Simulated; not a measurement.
input.yaml

```yaml
crystal:
  lattice:
    - [-1.7916927414, 1.7916927414, 2.267518391]
    - [1.7916927414, -1.7916927414, 2.267518391]
    - [1.7916927414, 1.7916927414, -2.267518391]
  atoms:
    - { symbol: Zr, position: [0.0, 0.0, 0.0] }
    - { symbol: H, position: [0.75, 0.25, 0.5] }
    - { symbol: H, position: [0.25, 0.75, 0.5] }
basis:
  ecutwfc: 500
kpoints:
  mp_grid: { grid: [16, 16, 16] }
hamiltonian:
  xc: r2scan
scf:
  occupations: { method: gaussian, width: 0.1 }
output:
  forces: true
  stress: true
  eigenvalues: true
  write_density: true
  write_potential: true
  elf: true
  volumetric_format: npy
relax:
  adjacent_minimum: "off"
  f_tol: 0.01
  max_steps: 30
  cell: { stress_tol: 0.1, fix: [volume] }
```

Run as
```bash
dft run input.yaml --threads 1 --pin off --max-ram 2560MiB --backend cpu --events-out ev --progress --plain --runs-dir out
```

All numbers below come from DFT r2SCAN, scalar-relativistic, plane waves, PAW.

Abridged output (final results; tables in files aren't shown):

```
SCF 4 converged in 3 iterations: F = -4228.788491 eV  dr2 = 8.45e-11
SCF converged after 3 iterations
Free energy (F): -4228.788491 eV
Harris-Foulkes:  -4228.788491 eV  (|F-HF|=1.02e-10)
Internal energy: -4228.785848 eV  (E = F + TS)
E sigma→0 (E₀):  -4228.787170 eV
Entropy (-TS):   -0.002643 eV (-0.881 meV/atom)
Fermi energy:    12.321436 eV
--- Per-component energies (eV) ---
  E_band       = -129.825628
  E_kinetic    = 359.879454
  E_local      = -686.987343  (includes V_loc(G=0)·N_el)
  E_nonlocal   = 81.472263
  E_hartree    = 210.712905
  E_xc         = -174.605901
  E_vxc        = -237.291827  (∫ρ·V_xc dr)
  E_paw        = -2971.708496  (= ΣΔE_a)
  E_vpaw       = -81.843528  (= ΣTr[D̂ρ^β])
  E_aug_tail   = -0.000851  (compensation charges beyond the density's cutoff)
  E_vtau       = 13.520568  (kinetic-family band-sum trace: ∫τ·v_τ [+ j·A + Jᵃ·Aᵃ] dr)
  E_ewald      = -1047.383137
  E_core_change = -0.164742  (= ΣΔE_core)
  E_smearing   = -0.002643  (= −TS)
--- Forces (eV/Å), atoms counted from 1 ---
  atom   1  Zr     0.00000000     0.00000000     0.00000000
  atom   2  H      0.00000000     0.00000000     0.00000000
  atom   3  H      0.00000000     0.00000000     0.00000000
--- Stress (GPa, compression-positive) ---
       -7.128555       0.000000       0.000000
        0.000000      -7.128555       0.000000
        0.000000       0.000000      -7.133534
  P = ⅓ Tr σ = -7.1302 GPa (-71.302 kbar)
--- Band table (eV; the first three rows and the last of 349) ---
  k-point 0: bands = ["-38.9536", "-16.0321", "-16.0321", "-16.0027", "2.2026", "10.6355", "11.8351", "11.8351", "12.6263", "13.8606", "14.9549"]
  k-point 1: bands = ["-38.9506", "-16.0557", "-16.0363", "-16.0108", "2.3227", "9.8731", "11.9339", "12.6835", "12.7289", "13.7499", "14.8884"]
  k-point 2: bands = ["-38.9418", "-16.1222", "-16.0482", "-16.0338", "2.6740", "8.8518", "12.2281", "12.8568", "13.3098", "14.1376", "14.8500"]
  k-point 348: bands = ["-38.8491", "-16.5577", "-16.2838", "-16.2838", "5.0167", "7.8835", "9.0165", "15.8823", "16.0242", "16.0242", "18.2684"]
--- Relaxed structure (3 steps of the walk, 3 accepted, 1 SCFs on fresh bases) ---
  F+E_penalty+E_count = -4228.78849105 eV   max|allowed force component| = 3.614e-20 eV/Å   (the final SCF, on the basis selected at the relaxed cell)
  cell:  # Å, volume = 29.1164 Å³
    - [-1.78837708, 1.78837708, 2.27593416]
    - [1.78837708, -1.78837708, 2.27593416]
    - [1.78837708, 1.78837708, -2.27593416]
  atoms:
    - { symbol: Zr, position: [0.0, 0.0, 0.0] }
    - { symbol: H, position: [0.75, 0.25000000, 0.5] }
    - { symbol: H, position: [0.25000000, 0.75, 0.5] }
```

The relaxation met its thresholds.

Time: 71 s on 1 thread of Arm Neoverse V1, on a shared host, peak memory 0.51 GiB.